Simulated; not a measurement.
## CrSBr

Method: PBE with spin–orbit coupling; two-component spinors; PAW, 420 eV, 8×6×4 k-mesh, Gaussian smearing of 0.05 eV. The datasets are the program's generated set soft_2.

```
CELL_PARAMETERS angstrom
3.54780 0.00000 0.00000
0.00000 4.73555 0.00000
0.00000 0.00000 9.16191
ATOMIC_POSITIONS crystal
Br 0.00000 0.00000 0.69150
Br 0.50000 0.50000 0.30850
Cr 0.50000 0.00000 0.88758
Cr 0.00000 0.50000 0.11242
S 0.50000 0.50000 0.93819
S 0.00000 0.00000 0.06181
```

The chain of runs began from a structure of the Materials Project database, expanded in volume; all values here are this work's own. Such entries can be computed or ordered models and not known phases.

Magnetic state: ferromagnetic, site spin moments Cr 2.65 μB, along [001] (Cartesian), which lowers the symmetry.

The run above is the reference. The same cell was run again with other input settings; several of them aren't fit for production, so the rows show the settings' effect and aren't properties of the material.

| keys changed | outcome | ΔE (meV/atom) | P (GPa) | gap on the mesh (eV) | cell moment (μB) | largest force component (eV/Å) | SCF iterations | rough core-seconds | new warnings |
| --- | --- | --- | --- | --- | --- | --- | --- | --- | --- |
| none (reference) | converged | 0.0 | 0.0 | 0.45 | 6.00 | 0.003 | – | – | – |
| hamiltonian.dispersion: "d4" | converged | – | -1.9 | 0.45 | 6.00 | 0.075 | 19 | 90 | – |
| scf.mixing.preconditioner: "none"; hamiltonian.hubbard: {"sites": [{"species": "Cr", "l": "d", "u_eff": 1.0}], "double_counting": "amf"} | converged | – | 0.1 | 0.83 | 6.00 | 0.040 | 16 | 170 | – |
| scf.eigensolver.kind: "davidson"; basis.precision: "f64"; kpoints.mp_grid.grid: [8, 6, 4] → [12, 9, 6] | converged | -0.8 | 0.0 | 0.45 | 6.00 | 0.003 | 18 | 260 | – |
| scf.convergence.dr2_threshold: 1e-09; scf.lower_state_search: "light" | converged | 0.0 | 0.0 | 0.45 | 6.00 | 0.003 | 22 | 110 | – |
| scf.eigensolver.kind: "davidson"; basis.precision: "f64"; scf.n_extra_bands: 32 | converged | 0.0 | 0.0 | 0.45 | 6.00 | 0.003 | 18 | 140 | – |

These changes also left energy (to 0.1 meV/atom), pressure, gap, moment and forces as in the reference: accuracy: "medium"; scf.initial_density.chi_scale: 0.1 | scf.eigensolver.kind: "davidson"; basis.precision: "f64".

ΔE is the energy with the smearing extrapolated to zero. It is left out where the change alters the Hamiltonian or the spin treatment. The varied runs start from atomic densities (corrected by the program's trained start where that serves), with the default search for lower states unless a row changes it, while the reference went on from a saved state, so a magnet may end in another state whatever the setting.

**Question.** What happens with these changes: kpoints.mp_grid.grid: [8, 6, 4] → [10, 8, 5]; scf.n_extra_bands: 1; scf.mixing.algorithm: "broyden"; scf.mixing.beta: 0.7; scf.mixing.ndim: 2?

**Answer.** outcome converged, ΔE (meV/atom) -0.7, P (GPa) 0.0, gap on the mesh (eV) 0.46, cell moment (μB) 6.00, largest force component (eV/Å) 0.003, SCF iterations 38, rough core-seconds 210.

**Question.** What happens with these changes: kpoints.mp_grid.grid: [8, 6, 4] → [12, 9, 6]?

**Answer.** outcome converged, ΔE (meV/atom) -0.8, P (GPa) 0.0, gap on the mesh (eV) 0.45, cell moment (μB) 6.00, largest force component (eV/Å) 0.003, SCF iterations 18, rough core-seconds 200.

The pair part of a dispersion correction pulls inward (a three-body part mostly pushes out), and in metals and ionic crystals with large ions it often overbinds.

Of the reference: Site moments are of spin, integrated over Gaussian weights of 0.5 Å, which gives about a tenth less on f atoms than spheres do. The structure is built of weakly bound layers, and this functional has no dispersion term, so their spacing and all that hangs on it (volume, the soft elastic constants, low modes, dielectric constants) are poorly given. No antiparallel order was tried.

Hardware for the timed runs behind this: 4 threads of AMD EPYC 9R45 (Zen 5). The hosts were shared, and the program was a development build.
